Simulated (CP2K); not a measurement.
Runs of CP2K 2026.2 on Al2O3. The typed cell holds 10 atoms: a = 2.884 Å, b = 4.996 Å, c = 9.772 Å, α = 104.81°, β = 98.49°, γ = 90.00°. The cell comes from a database or a generator and needn't be the stable form of this composition.

```tsv
potentials or basis	quickstep method	MIXING ALPHA	ADDED_MOS	CUTOFF of the grids	gap on the mesh (eV)	pressure (GPa)	largest force (eV/Å)
GTH_POTENTIALS Al GTH-PBE-q3, O GTH-PBE-q6; TZVP-MOLOPT-SR-GTH, TZVP-MOLOPT-GTH basis	GPW	0.4	[26]	700 Ry	2.34	7.3	(b)
POTENTIAL_UZH Al GTH-PBE-q3, O GTH-PBE-q6; TZVP-MOLOPT-PBE-GTH basis	GPW	0.4	[26]	700 Ry	2.32	7.6	7.97
GTH_POTENTIALS Al GTH-PBE-q3, O GTH-PBE-q6; DZVP-MOLOPT-SR-GTH basis	GPW	0.4	[26]	700 Ry	2.33	(c)	8.11
all electrons (GAPW); pob-TZVP-rev2 basis	GAPW	0.2	[26]	500 Ry	2.50	9.2	8.57
POTENTIAL_UZH Al GTH-PBE-q3, O GTH-PBE-q6; TZV2P-MOLOPT-PBE-GTH basis	GPW	0.4	[26]	700 Ry	2.38	7.0	(a)
all electrons (GAPW); pob-DZVP-rev2 basis	GAPW	0.2	[26]	500 Ry	2.63	12.7	9.07
GTH_POTENTIALS Al GTH-PBE-q3, O GTH-PBE-q6; SZV-MOLOPT-SR-GTH basis	GPW	0.4	[16]	700 Ry	2.01	24.8	9.12
POTENTIAL_UZH Al GTH-PBE-q3, O GTH-PBE-q6; ccGRB-D basis	GPW	0.4	[26]	700 Ry	2.56	12.0	8.48
```

Alike in all rows: task atomic charges; level PBE; no spin polarisation; cell atoms moved 0.3 Å in one direction; k mesh 7 × 4 × 3; smearing fermi-dirac 0.05 eV.

Fill in the values left out.

(a) 7.78; (b) 7.87; (c) 7.8.

Caveats: an odd mesh through Γ misses points on the zone boundary, where band edges often lie; the basis of atomic orbitals isn't converged, which shifts pressures, moduli and gaps; forces of over 1 eV/Å show positions far from the minimum, so gaps and moduli don't describe the material at rest; a minimal basis gives rough bond lengths, pressures and levels (some runs).

The runs don't all hold the same shells in valence.

Time and hardware: 8 timed runs behind this (inputs of 10 atoms) took 30 s to 6 min of wall time each (median 1.8 min), on one thread of Arm Neoverse V1. Launch command: `OMP_NUM_THREADS=1 cp2k.psmp -i al2o3_charges.inp -o al2o3_charges.out`. The hosts were shared with other jobs.
